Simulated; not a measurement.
# Pr on a Sr site in SrLiAlF6: two starts of the same cell

Level of theory: PBE, collinear spin, scalar-relativistic; plane waves to 420 eV (PAW set soft_2), k-mesh 3×3×2 shifted by half a step.

The host crystal:

```cif
data_structure
_symmetry_space_group_name_H-M 'P 1'
_symmetry_Int_Tables_number 1
_cell_length_a 5.1558
_cell_length_b 5.1558
_cell_length_c 10.3544
_cell_angle_alpha 90.000
_cell_angle_beta 90.000
_cell_angle_gamma 120.000
_cell_volume 238.37
loop_
_atom_site_label
_atom_site_type_symbol
_atom_site_fract_x
_atom_site_fract_y
_atom_site_fract_z
_atom_site_occupancy
Li1 Li 0.33333 0.66667 0.25000 1
Li2 Li 0.66667 0.33333 0.75000 1
Sr1 Sr 0.00000 0.00000 0.00000 1
Sr2 Sr 0.00000 0.00000 0.50000 1
Al1 Al 0.66667 0.33333 0.25000 1
Al2 Al 0.33333 0.66667 0.75000 1
F1 F 0.38610 0.03154 0.14867 1
F2 F 0.61390 0.64544 0.64867 1
F3 F 0.35456 0.96846 0.64867 1
F4 F 0.03154 0.38610 0.64867 1
F5 F 0.96846 0.61390 0.35133 1
F6 F 0.96846 0.35456 0.14867 1
F7 F 0.64544 0.61390 0.14867 1
F8 F 0.64544 0.03154 0.35133 1
F9 F 0.03154 0.64544 0.85133 1
F10 F 0.38610 0.35456 0.35133 1
F11 F 0.61390 0.96846 0.85133 1
F12 F 0.35456 0.38610 0.85133 1
```

The dopant sits at (0.000, 0.000, 0.000) in fractions of that cell, in a supercell of 18 atoms (matrix rows [[-1,-1,0],[1,0,0],[0,0,1]]). It takes 1 of 2 such atoms, so the crystal is heavily doped. Both runs start Pr with the same moment, and its neighbours at different places; then the atoms relax.

```json
{"start": "first (2.46 Å to the neighbours)", "starting moment on Pr (μB)": "2", "final moment along the start's (μB)": "2.57", "moment of the cell (μB)": "2.78", "4f electrons (Löwdin, with covalent weight)": "2.9", "nearest neighbours (Å)": "6 F at 2.48", "gap on the mesh (eV)": "0.00", "carrier in a band of the host": "yes"}
{"start": "second (2.38 Å to the neighbours)", "starting moment on Pr (μB)": "2", "final moment along the start's (μB)": "2.57", "moment of the cell (μB)": "2.78", "4f electrons (Löwdin, with covalent weight)": "2.9", "nearest neighbours (Å)": "6 F at 2.48", "gap on the mesh (eV)": "0.00", "carrier in a band of the host": "yes"}
```

**Question.** Which start ends lower?

**Answer.** Neither: both end within 0.01 eV.

Caveats: 4f shell without a U, which puts 4f levels too near the Fermi level; a carrier lies in a band of the host or at its edge, so the energy may hold band filling; open f or d shells may hold a state above the lowest; the supercell is small; the atoms kept the symmetry of the start, so a distorted state could lie lower; a known weakness of the program can leave open 4f or 5f shells on a higher state.

Cost: 8 of the runs behind this took 0.99 s to 3.5 min of wall time each (median 30 s), on 8 threads of Arm Neoverse V1. Among them: PBE single point (18 atoms), 0.99 s; PBE relaxation (4 runs, 18 atoms), 26 to 35 s each; PBE cell relaxation (18 atoms), 32 s; PBE phonon run, 3.5 min. Launch command: `dft run input.yaml --threads 8 --pin off --max-ram 14336MiB --backend cpu --events-out ev --progress --plain --runs-dir out`. Each time covers all that its run computed. The machines were shared, so the times are rough. The program was a development build.
